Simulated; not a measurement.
# BiF5: relaxation and properties, part 3 of 3

Aim: for BiF5, find the equilibrium cell, see whether it has a gap, which orbitals make up the states near it and how charge is shared and locate the band edges and the effective masses.

DFT r2SCAN, scalar-relativistic, plane waves, PAW.

## Step 5: Electronic structure at the relaxed geometry

Contents of input.yaml:

```yaml
crystal:
  lattice:
    - [-3.239677232, 3.239677232, 2.1377660267]
    - [3.239677232, -3.239677232, 2.1377660267]
    - [3.239677232, 3.239677232, -2.1377660267]
  atoms:
    - { symbol: Bi, position: [0.0, 0.0, 0.0] }
    - { symbol: F, position: [0.9019477924, 0.2871432264, 0.1890910188] }
    - { symbol: F, position: [0.7128567736, 0.9019477924, 0.614804566] }
    - { symbol: F, position: [0.0980522076, 0.7128567736, 0.8109089812] }
    - { symbol: F, position: [0.2871432264, 0.0980522076, 0.385195434] }
    - { symbol: F, position: [0.5, 0.5, 0.0] }
basis:
  ecutwfc: 500
kpoints:
  mp_grid: { grid: [6, 6, 6] }
  band_path:
    path:
      - [[0.0, 0.0, 0.0], [-0.5, 0.5, 0.0], [-0.5, 0.5, 0.5], [0.0, 0.0, 0.0], [-0.35885713, -0.35885713, 0.35885713]]
      - [[-0.64114287, 0.35885713, 0.64114287], [-0.5, 0.5, 0.5]]
      - [[-0.5, 0.5, 0.0], [-0.75, 0.25, 0.25], [-0.5, 0.0, 0.5], [0.0, 0.0, 0.0]]
    npoints: 14
hamiltonian:
  xc: r2scan
scf:
  occupations: { method: gaussian, width: 0.02 }
output:
  forces: true
  stress: true
  eigenvalues: true
  populations: true
  dos: { projected: true, de: 0.02, nscf_kmesh: { grid: [9, 9, 9] } }
  bader: true
```

Log:

```text
Warning: RAYON_NUM_THREADS=1 ignored (pool sized by the plan → 1); use --threads N
Engine: dft, aarch64-unknown-linux-gnu
Pseudopotentials: kind: paw
Pseudopotential: Bi, paw, valence charge 15, recommended cutoff 500 eV (meta_gga), Bi.paw
Pseudopotential: F, paw, valence charge 7, recommended cutoff 500 eV (meta_gga), F.paw
Functional definition: r2SCAN
  parameter k0 = 0.174
  parameter k1 = 0.065
  parameter a1 = 4.9479
  exchange = r2scan_x(k0 = k0, k1 = k1, a1 = a1)
  correlation = r2scan_c
Crystal: 6 atoms, lattice volume = 89.748 Å³
Basis set: ecut = 500 eV, 2291 PW (Γ), exchange–correlation on 160×160×160 points (64 copies of the dense FFT grid, shifted against one another)
Bands: 31, of which v1, the nominal top of the filled ones, is band 25 counted from 1 (24 counted from 0)
Symmetry: 8 space group operations
Space group: I4/m (ITA 87), of the structure as read, at distance tolerance 4.5e-5 Å
k-points: 36 of 216
Non-local potential: Bi, projectors of the file, l = 0: 2, l = 1: 2, l = 2: 2, l = 3: 2
Non-local potential: F, projectors of the file, l = 0: 2, l = 1: 2, l = 2: 1
PAW form: soft (Blöchl's): semilocal exchange-correlation on the pseudo side does not see the compensation charge
PAW frozen core: Bi, regenerated for the run's functional (the file was generated under x = pbe(κ = 0.804, μ = 0.2195149727645171), c = pbe(β = 0.06672455060314922))
PAW frozen core: F, regenerated for the run's functional (the file was generated under x = pbe(κ = 0.804, μ = 0.2195149727645171), c = pbe(β = 0.06672455060314922))
PAW one-centre angular grid: Bi, 590 points (default); XC on 160 Gauss nodes
PAW one-centre angular grid: F, 302 points (default); XC on 160 Gauss nodes
Initial density: superposition of atomic densities (neutral atoms: chi_scale 0, normalization atom), corrected by the library's trained network
Initial wavefunctions: pseudopotential atomic-orbital guess
Functional: x = r2scan, c = r2scan; τ floored in thin density (d = 2e-4 eV/Å³)
SCF iter   1: F=—  HF=-16456.931455 eV  |F-HF|=—  |Δ(HF+E_count)|=         —  Δρ=9.57e-3  dr2=8.18e-2  dr2_τ=1.88e-1  ethr=1.77e-3  ⟨swp⟩=6.6  Hψ=5099  notcnv=0
preconditioner: auto → none  [insulator: Δε(μ)=2.944 eV  Ē_g=20.753 eV  σ=0.020 eV  W_gap=1.00  n_scr=16 (ndim 8)  ℏωp=27.7 eV  f_vac=0.181  D(μ)=0.00/eV (n_scr^D=0)  ε∞_Penn≈2.8]
SCF iter   2: F=—  HF=-16456.979634 eV  |F-HF|=—  |Δ(HF+E_count)|=   4.82e-2  Δρ=6.31e-3  dr2=1.27e-2  dr2_τ=3.08e-3  ethr=1.64e-4  ⟨swp⟩=3.0  Hψ=2532  notcnv=0  defer=62
SCF iter   3: F=—  HF=-16456.977489 eV  |F-HF|=—  |Δ(HF+E_count)|=   2.14e-3  Δρ=2.21e-3  dr2=2.05e-3  dr2_τ=3.39e-4  ethr=2.55e-5  ⟨swp⟩=2.2  Hψ=1789  notcnv=0  defer=62
SCF iter   4: F=—  HF=-16456.977742 eV  |F-HF|=—  |Δ(HF+E_count)|=   2.53e-4  Δρ=1.15e-3  dr2=7.45e-4  dr2_τ=7.10e-5  ethr=4.11e-6  ⟨swp⟩=2.0  Hψ=1642  notcnv=0  defer=62
SCF iter   5: F=—  HF=-16456.977581 eV  |F-HF|=—  |Δ(HF+E_count)|=   1.60e-4  Δρ=1.56e-4  dr2=6.11e-6  dr2_τ=2.27e-6  ethr=1.49e-6  ⟨swp⟩=2.0  Hψ=1955  notcnv=0  defer=62
SCF iter   6: F=—  HF=-16456.977581 eV  |F-HF|=—  |Δ(HF+E_count)|=   4.90e-7  Δρ=4.90e-5  dr2=5.17e-7  dr2_τ=1.20e-7  ethr=1.22e-8  ⟨swp⟩=2.7  Hψ=1793  notcnv=0  defer=62
SCF iter   7: F=-16456.977581 eV  HF=-16456.977581 eV  |F-HF|=7.55e-9  |Δ(HF+E_count)|=   4.08e-7  Δρ=5.04e-6  dr2=5.86e-9  dr2_τ=1.40e-9  ethr=2.00e-10  ⟨swp⟩=10.9  Hψ=5620  notcnv=0
SCF 1 converged in 7 iterations: F = -16456.977581 eV  dr2 = 5.86e-9
NSCF: frozen V_eff on 115 k-points
NSCF: frozen V_eff on 105 k-points
SCF converged after 7 iterations
Free energy (F): -16456.977581 eV
Harris-Foulkes:  -16456.977581 eV  (|F-HF|=7.55e-9)
Internal energy: -16456.977581 eV  (E = F + TS)
E sigma→0 (E₀):  -16456.977581 eV
Fermi energy:    1.612677 eV
--- Per-component energies (eV) ---
  E_band       = -468.246865
  E_kinetic    = 1333.457546
  E_local      = -5003.319913  (includes V_loc(G=0)·N_el)
  E_nonlocal   = 939.809418
  E_hartree    = 1795.064898
  E_xc         = -526.879908
  E_vxc        = -723.282393  (∫ρ·V_xc dr)
  E_paw        = -11714.445046  (= ΣΔE_a)
  E_vpaw       = -657.877656  (= ΣTr[D̂ρ^β])
  E_aug_tail   = 0.005024  (compensation charges beyond the density's cutoff)
  E_vtau       = 52.834197  (kinetic-family band-sum trace: ∫τ·v_τ [+ j·A + Jᵃ·Aᵃ] dr)
  E_ewald      = -3281.388191
  E_core_change = 0.718590  (= ΣΔE_core)
  E_smearing   = -0.000000  (= −TS)
  E_closure    = -0.000000  (closes the sum)
  Σ components = -16456.977581   (vs F -16456.977581, Δ=0.00e0)
--- Forces (eV/Å), atoms counted from 1 ---
  atom   1  Bi     0.00000000    -0.00000000     0.00000000
  atom   2  F      0.00283442    -0.00118023     0.00000000
  atom   3  F     -0.00118023    -0.00283442     0.00000000
  atom   4  F     -0.00283442     0.00118023     0.00000000
  atom   5  F      0.00118023     0.00283442    -0.00000000
  atom   6  F     -0.00000000    -0.00000000     0.00000000
  max |Σ_I F_I| component: 2.44e-19 eV/Å
--- Stress (GPa, compression-positive) ---
        0.035179      -0.000006       0.000000
        0.000006       0.035179      -0.000000
        0.000000      -0.000000       0.017562
  P = ⅓ Tr σ = 0.0293 GPa (0.293 kbar)
--- Band table (eV; the first three rows and the last of 36) ---
  k-point 0: bands = ["-23.1856", "-23.0288", "-22.2250", "-20.8933", "-20.8933", "-20.8822", "-20.8822", "-20.7498", "-19.0273", "-18.3387", "-6.5779", "-4.8400", "-3.0872", "-3.0872", "-1.3971", "-1.3971", "-1.2260", "-0.6623", "-0.6623", "-0.5528", "-0.3560", "-0.2044", "-0.1522", "-0.1221", "-0.1221", "3.0288", "11.6672", "12.1271", "12.3563", "12.3563", "16.3994"]
  k-point 1: bands = ["-23.1876", "-23.0278", "-22.1934", "-20.9293", "-20.8933", "-20.8928", "-20.8799", "-20.7485", "-19.0201", "-18.3369", "-6.5802", "-4.8519", "-3.1371", "-2.9777", "-1.5598", "-1.4115", "-1.0958", "-0.7615", "-0.6916", "-0.4362", "-0.3705", "-0.2858", "-0.2372", "-0.1204", "0.0186", "3.1872", "11.3630", "11.7114", "12.4045", "13.1069", "16.4300"]
  k-point 2: bands = ["-23.1921", "-23.0261", "-22.1211", "-21.0301", "-20.8934", "-20.8919", "-20.8753", "-20.7479", "-19.0060", "-18.3329", "-6.5805", "-4.8755", "-3.2378", "-2.7731", "-1.7281", "-1.4145", "-0.9723", "-0.8530", "-0.7418", "-0.5042", "-0.3766", "-0.3093", "-0.2867", "-0.0662", "0.1482", "3.4674", "10.7547", "11.8028", "12.5247", "13.6091", "16.4210"]
  k-point 35: bands = ["-23.2053", "-23.0391", "-21.9714", "-21.0107", "-21.0107", "-20.8916", "-20.8916", "-20.7471", "-18.9953", "-18.3836", "-6.7100", "-4.9433", "-2.7521", "-2.7521", "-1.6026", "-1.6026", "-1.1608", "-1.0453", "-0.5683", "-0.5683", "-0.3518", "-0.2845", "-0.1735", "-0.1735", "0.1581", "3.6666", "11.3633", "11.3633", "12.0127", "14.4873", "15.0645"]
--- Löwdin populations: 6 sites ---
  site symbol       q [e]
     0     Bi     12.4783
     1      F      7.4490
     2      F      7.4490
     3      F      7.4490
     4      F      7.4490
     5      F      7.5097
  spilling = 0.004321 (of n_electrons = 50.000000)
--- Bader charges: 6 sites ---
  site symbol  charge [e]  shift [e]
     0     Bi      3.0090     0.0101
     1      F     -0.5781     0.0023
     2      F     -0.5781     0.0023
     3      F     -0.5781     0.0023
     4      F     -0.5781     0.0023
     5      F     -0.6964     0.0007
  estimated error of the sums over rays = 4.5e-4 e
```

Wall time 95 s (1 thread of an Arm CPU, shared host); peak memory 0.67 GiB.

Site by site:

| atom | Löwdin electrons | Bader charge (e) | Bader volume (Å³) |
| --- | --- | --- | --- |
| Bi1 | 12.48 | +3.01 | 11.9 |
| F2 | 7.45 | -0.58 | 15.9 |
| F3 | 7.45 | -0.58 | 15.9 |
| F4 | 7.45 | -0.58 | 15.9 |
| F5 | 7.45 | -0.58 | 15.9 |
| F6 | 7.51 | -0.70 | 14.3 |

The Löwdin counts miss 0.22 of the 50 electrons, which the atomic orbitals do not span, so they are no charges.

bands.tsv at the labelled points (eV, zero at the valence-band top; the bands nearest the gap):

| point | band 22 | band 23 | band 24 | band 25 | band 26 |
| --- | --- | --- | --- | --- | --- |
| Γ | -0.40 | -0.35 | -0.32 | -0.32 | 2.83 |
| X | -0.51 | -0.46 | -0.24 | 0.00 | 3.40 |
| M | -0.48 | -0.37 | -0.37 | -0.04 | 3.47 |
| Γ | -0.40 | -0.35 | -0.32 | -0.32 | 2.83 |
| Z | -0.36 | -0.28 | -0.28 | -0.10 | 3.94 |
| Z0 | -0.36 | -0.28 | -0.28 | -0.10 | 3.94 |
| M | -0.48 | -0.37 | -0.37 | -0.04 | 3.47 |
| X | -0.51 | -0.46 | -0.24 | 0.00 | 3.40 |
| P | -0.40 | -0.24 | -0.24 | -0.07 | 4.60 |
| N | -0.37 | -0.36 | -0.24 | -0.08 | 4.55 |
| Γ | -0.40 | -0.35 | -0.32 | -0.32 | 2.83 |

Highest filled and lowest empty level along the path:

```
distance (1/Å)  highest filled (eV)  lowest empty (eV)
          0.00                -0.32               2.83
          0.20                -0.20               2.95
          0.39                -0.08               3.20
          0.59                -0.01               3.37
          0.78                 0.00               3.40
          0.98                 0.00               3.43
          1.18                -0.03               3.46
          1.37                -0.04               3.47
          1.65                -0.03               3.44
          1.93                -0.07               3.23
          2.20                -0.25               2.90
          2.49                -0.32               2.93
          2.79                -0.28               3.68
          3.09                -0.21               4.48
          3.40                -0.10               3.94
          3.48                -0.08               3.75
          3.60                -0.06               3.58
          3.72                -0.04               3.49
          3.81                 0.00               3.40
          4.02                -0.02               3.52
          4.23                -0.05               3.92
          4.44                -0.07               4.48
          4.61                -0.07               4.60
          4.75                -0.08               4.58
          4.89                -0.08               4.56
          5.03                -0.08               4.55
          5.28                -0.11               4.08
          5.53                -0.19               3.36
          5.78                -0.29               2.90
```

States per cell in windows of 1 eV, from dos.tsv and pdos.tsv (zero at the valence-band top):

```
from  to  total  Bi 6s   F 2p
  -8  -7   0.94   0.42   0.39
  -7  -6   0.22   0.10   0.08
  -6  -5   0.07   0.00   0.06
  -5  -4   0.62   0.02   0.48
  -4  -3   2.56   0.02   2.15
  -3  -2   3.74   0.01   3.39
  -2  -1   6.73   0.01   6.55
  -1   0  14.09   0.00  13.92
   0   1   0.19   0.00   0.19
   1   2   0.00   0.00   0.00
   2   3   0.03   0.01   0.01
   3   4   1.25   0.46   0.73
   4   5   0.72   0.29   0.40
   5   6   0.00   0.00   0.00
   6   7   0.00   0.00   0.00
   7   8   0.00   0.00   0.00
```

Below -8 eV lie 21 or so more states.

## Step 6: Band edges anywhere in the zone

Contents of input.yaml:

```yaml
crystal:
  lattice:
    - [-3.239677232, 3.239677232, 2.1377660267]
    - [3.239677232, -3.239677232, 2.1377660267]
    - [3.239677232, 3.239677232, -2.1377660267]
  atoms:
    - { symbol: Bi, position: [0.0, 0.0, 0.0] }
    - { symbol: F, position: [0.9019477924, 0.2871432264, 0.1890910188] }
    - { symbol: F, position: [0.7128567736, 0.9019477924, 0.614804566] }
    - { symbol: F, position: [0.0980522076, 0.7128567736, 0.8109089812] }
    - { symbol: F, position: [0.2871432264, 0.0980522076, 0.385195434] }
    - { symbol: F, position: [0.5, 0.5, 0.0] }
basis:
  ecutwfc: 500
kpoints:
  mp_grid: { grid: [6, 6, 6] }
  band_path: { path: [VBM, CBM], npoints: 2 }
hamiltonian:
  xc: r2scan
scf:
  occupations: { method: gaussian, width: 0.02 }
output:
  forces: false
  stress: false
  eigenvalues: true
checkpoint:
  read: start.run
  write: ck
  compress: false
  write_wavefunctions: false
  write_every: 100000
```

Log (excerpt; [...] marks lines left out):

```text
[...]
SCF converged after 2 iterations
Free energy (F): -16456.977581 eV
[...]
E sigma→0 (E₀):  -16456.977581 eV
Fermi energy:    1.612708 eV
[...]
--- Band table (eV; the first three rows and the last of 36) ---
[...]
```

It took 38 s on 1 thread of an Arm CPU, shared host; peak memory 0.57 GiB.

start.run is the saved state of the run that this one goes on from.

## Step 7: Levels beside the edges

input.yaml: that of step 6 with these lines changed.

```diff
@@ -16,3 +16,2 @@
   mp_grid: { grid: [6, 6, 6] }
-  band_path: { path: [VBM, CBM], npoints: 2 }
 hamiltonian:
@@ -25,2 +24,35 @@
   eigenvalues: true
+  eigenstates:
+    kpoints:
+      - [0.145833, -0.145833, 0.489583]
+      - [0.135520787, -0.135520787, 0.499895213]
+      - [0.156145213, -0.156145213, 0.479270787]
+      - [0.156145213, -0.156145213, 0.499895213]
+      - [0.135520787, -0.135520787, 0.479270787]
+      - [0.152637721, -0.139028279, 0.482778279]
+      - [0.139028279, -0.152637721, 0.496387721]
+      - [0.145833, -0.145833, 0.504166671]
+      - [0.145833, -0.145833, 0.474999329]
+      - [0.143352828, -0.1337295, 0.492063172]
+      - [0.148313172, -0.1579365, 0.487102828]
+      - [0.1579365, -0.148313172, 0.492063172]
+      - [0.1337295, -0.143352828, 0.487102828]
+      - [0.149761707, -0.141904293, 0.497561811]
+      - [0.141904293, -0.149761707, 0.481604189]
+      - [0.0, 0.0, 0.0]
+      - [-0.010312213, 0.010312213, 0.010312213]
+      - [0.010312213, -0.010312213, -0.010312213]
+      - [0.010312213, -0.010312213, 0.010312213]
+      - [-0.010312213, 0.010312213, -0.010312213]
+      - [0.006804721, 0.006804721, -0.006804721]
+      - [-0.006804721, -0.006804721, 0.006804721]
+      - [0.0, 0.0, 0.014583671]
+      - [0.0, 0.0, -0.014583671]
+      - [-0.002480172, 0.0121035, 0.002480172]
+      - [0.002480172, -0.0121035, -0.002480172]
+      - [0.0121035, -0.002480172, 0.002480172]
+      - [-0.0121035, 0.002480172, -0.002480172]
+      - [0.003928707, 0.003928707, 0.007978811]
+      - [-0.003928707, -0.003928707, -0.007978811]
+    e_range: [-4.331855, 4.331855]
 checkpoint:
```

Log:

```text
Warning: RAYON_NUM_THREADS=1 ignored (pool sized by the plan → 1); use --threads N
[... 10 set-up lines as earlier in the session ...]
Crystal: 6 atoms, lattice volume = 89.748 Å³
Basis set: ecut = 500 eV, 2291 PW (Γ), exchange–correlation on 160×160×160 points (64 copies of the dense FFT grid, shifted against one another)
Bands: 31, of which v1, the nominal top of the filled ones, is band 25 counted from 1 (24 counted from 0)
[... 2 set-up lines as earlier in the session ...]
k-points: 36 of 216
[... 7 set-up lines as earlier in the session ...]
Initial density: read from a saved state, or passed on in memory by an earlier SCF of this step, an earlier step, the calling program or the single point that the run made first
Stability of the state it starts from, as read at its close in the unpolarized treatment: not read negative (Ritz values of 1 − χ₀K, real part plus size of imaginary part, from 0.98 to 1.1, by its mixing steps under the symmetry group of the SCF that read it)
[... 2 set-up lines as earlier in the session ...]
iter 1 solved again at ethr=1.04e-7 eV; its pass at ethr=3.10e-3 eV (dr2=5.22e-5 eV) is discarded
SCF iter   1: F=—  HF=-16456.977581 eV  |F-HF|=—  |Δ(HF+E_count)|=         —  Δρ=5.54e-6  dr2=7.31e-9  dr2_τ=1.72e-9  ethr=1.04e-7  ⟨swp⟩=3.7  Hψ=8654  notcnv=0
eigensolver tolerance schedule: the retry pair's looser diagonalisation over-reported the residual by 7136.36 of it (diagonalisation noise at 0.32 of the residual, at the tolerance the schedule requests for it); recorded, not acted on — ethr = c·dr2/N_el stays at c = 1.0e-1
preconditioner: auto → none  [insulator: Δε(μ)=2.832 eV  Ē_g=20.642 eV  σ=0.020 eV  W_gap=1.00  n_scr=16 (ndim 8)  ℏωp=27.7 eV  f_vac=0.189  D(μ)=0.00/eV (n_scr^D=0)  ε∞_Penn≈2.8]
SCF iter   2: F=-16456.977581 eV  HF=-16456.977581 eV  |F-HF|=1.05e-9  |Δ(HF+E_count)|=   5.81e-8  Δρ=2.65e-6  dr2=2.66e-9  dr2_τ=4.51e-10  ethr=1.46e-11  ⟨swp⟩=6.6  Hψ=4473  notcnv=0
SCF 1 converged in 2 iterations: F = -16456.977581 eV  dr2 = 2.66e-9
NSCF: frozen V_eff on 30 k-points
SCF converged after 2 iterations
Free energy (F): -16456.977581 eV
Harris-Foulkes:  -16456.977581 eV  (|F-HF|=1.05e-9)
Internal energy: -16456.977581 eV  (E = F + TS)
E sigma→0 (E₀):  -16456.977581 eV
Fermi energy:    1.612708 eV
--- Per-component energies (eV) ---
  E_band       = -468.245923
  E_kinetic    = 1333.456882
  E_local      = -5003.317407  (includes V_loc(G=0)·N_el)
  E_nonlocal   = 939.808880
  E_hartree    = 1795.063176
  E_xc         = -526.879944
  E_vxc        = -723.282410  (∫ρ·V_xc dr)
  E_paw        = -11714.444592  (= ΣΔE_a)
  E_vpaw       = -657.877588  (= ΣTr[D̂ρ^β])
  E_aug_tail   = 0.005024  (compensation charges beyond the density's cutoff)
  E_vtau       = 52.834172  (kinetic-family band-sum trace: ∫τ·v_τ [+ j·A + Jᵃ·Aᵃ] dr)
  E_ewald      = -3281.388191
  E_core_change = 0.718590  (= ΣΔE_core)
  E_smearing   = -0.000000  (= −TS)
  E_closure    = -0.000000  (closes the sum)
  Σ components = -16456.977581   (vs F -16456.977581, Δ=0.00e0)
--- Band table (eV; the first three rows and the last of 36) ---
  k-point 0: bands = ["-23.1856", "-23.0288", "-22.2250", "-20.8933", "-20.8933", "-20.8822", "-20.8822", "-20.7499", "-19.0273", "-18.3387", "-6.5779", "-4.8400", "-3.0871", "-3.0871", "-1.3971", "-1.3971", "-1.2260", "-0.6622", "-0.6622", "-0.5527", "-0.3559", "-0.2044", "-0.1522", "-0.1220", "-0.1220", "3.0288", "11.6672", "12.1271", "12.3563", "12.3563", "16.3993"]
  k-point 1: bands = ["-23.1876", "-23.0278", "-22.1933", "-20.9293", "-20.8934", "-20.8928", "-20.8799", "-20.7485", "-19.0201", "-18.3369", "-6.5802", "-4.8519", "-3.1371", "-2.9777", "-1.5597", "-1.4115", "-1.0957", "-0.7615", "-0.6916", "-0.4362", "-0.3705", "-0.2858", "-0.2372", "-0.1203", "0.0187", "3.1872", "11.3630", "11.7114", "12.4045", "13.1069", "16.4300"]
  k-point 2: bands = ["-23.1920", "-23.0261", "-22.1211", "-21.0300", "-20.8935", "-20.8919", "-20.8753", "-20.7480", "-19.0060", "-18.3329", "-6.5805", "-4.8755", "-3.2378", "-2.7731", "-1.7280", "-1.4145", "-0.9723", "-0.8530", "-0.7418", "-0.5041", "-0.3766", "-0.3092", "-0.2867", "-0.0662", "0.1482", "3.4675", "10.7547", "11.8028", "12.5247", "13.6091", "16.4210"]
  k-point 35: bands = ["-23.2052", "-23.0391", "-21.9714", "-21.0107", "-21.0107", "-20.8916", "-20.8916", "-20.7472", "-18.9953", "-18.3836", "-6.7100", "-4.9433", "-2.7520", "-2.7520", "-1.6025", "-1.6025", "-1.1607", "-1.0453", "-0.5683", "-0.5683", "-0.3518", "-0.2844", "-0.1734", "-0.1734", "0.1581", "3.6667", "11.3633", "11.3633", "12.0128", "14.4873", "15.0645"]
```

Run time: 16 s. Hardware: 1 thread of an Arm CPU, shared host; peak memory 0.57 GiB.

The search puts the valence top at k = (0.146, -0.146, 0.490) and the conduction bottom at (0.000, 0.000, 0.000), 2.83 eV apart.

Effective masses from the curvature, by central differences over 0.02 1/Å, in electron masses along Cartesian directions (n/a: flat, of the wrong sign, or not an extremum):

| carrier | band | x | y | z | [110] | [101] | [011] | [111] |
| --- | --- | --- | --- | --- | --- | --- | --- | --- |
| hole | 25 | 9.36 | 5.90 | 14.43 | 5.30 | 11.23 | 8.32 | 6.73 |
| electron | 26 | 1.08 | 1.08 | 0.83 | 1.08 | 0.94 | 0.94 | 0.98 |

Spin-orbit coupling is left out. 

## Step 8: What came out

This closing draws on all 3 parts. Changes of volume or cell count from the first structure of part 1.

| quantity | value |
| --- | --- |
| relaxed cell (conventional) | a = 6.479 Å, b = 6.479 Å, c = 4.276 Å, α = 90.00°, β = 90.00°, γ = 90.00° |
| space group (0.01 Å) | I4/m (No. 87) |
| volume | 14.96 Å³/atom |
| formation energy (elements from runs with the same settings, not shown) | -1.94 eV/atom |
| gap | 2.83 eV, indirect on the path |
| Bader charges | Bi +3.01, F -0.70 to -0.58 e |
| gap over the zone | 2.83 eV, indirect |
| valence top, conduction bottom (fractional k) | (0.146, -0.146, 0.490), (0.000, 0.000, 0.000) |
| hole masses | 5.30 to 14.43 m0 along the directions sampled |
| electron masses | 0.83 to 1.08 m0 along the directions sampled |

What this shows: Relaxation lowered the volume by 2.0 %. The start is a reported cell, which holds thermal expansion that this zero-temperature run lacks. The gap is 2.83 eV, with the valence top between X and M and the conduction bottom at Γ on the path. Of the projected weight, the top eV of the valence band is F 2p (99 %), and the lowest eV of the conduction band F 2p (59 %) and Bi 6s (37 %). Bader charges of up to 3.0 e point to polar bonding. The curvatures give 0.83 to 1.08 m0 for electrons and 5.30 to 14.43 m0 for holes. These cover the sampled directions only. These runs have no spin-orbit coupling; with Bi it would split and shift bands.
